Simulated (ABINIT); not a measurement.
CrN2, 6 atoms in the cell. The typed cell holds 6 atoms: a = 3.902 Å, b = 4.810 Å, c = 2.784 Å, α = 90.00°, β = 90.00°, γ = 90.00°. The cell comes from a database or a generator and needn't be the stable form of this composition. The cell isn't the ideal one: atoms moved at random, drawn with an rms of 0.05 Å.

- Program: ABINIT 10.8.3 (patched build)
- Task: single point
- Functional: PBE
- Potentials or basis: JTH PAW PBE v2.0
- Cutoff: 707 eV
- k mesh: 7 × 6 × 10
- Occupations: fermi-dirac, width 0.05 eV
- Spin: collinear spin, ferromagnetic start
- Starting moments: [3.0, 3.0, 0.0, 0.0, 0.0, 0.0] μB
- Fine-grid cutoff: 1306.15 eV

Potentials or basis: JTH PAW PBE v2.0.

The run is started by

```bash
$ mpirun --bind-to none -np 4 abinit run.abi > log 2>&1
```

Hardware: 4 MPI ranks on Arm Neoverse V2, on a shared host.

Task: Estimate the wall time of this run.

Result: Run time: 9 min on 4 MPI ranks on Arm Neoverse V2, on a shared host, peak memory 1.3 GiB a rank. Counts: scf iterations 28, mpi ranks 4, k points 212, bands 31, plane waves 2256.
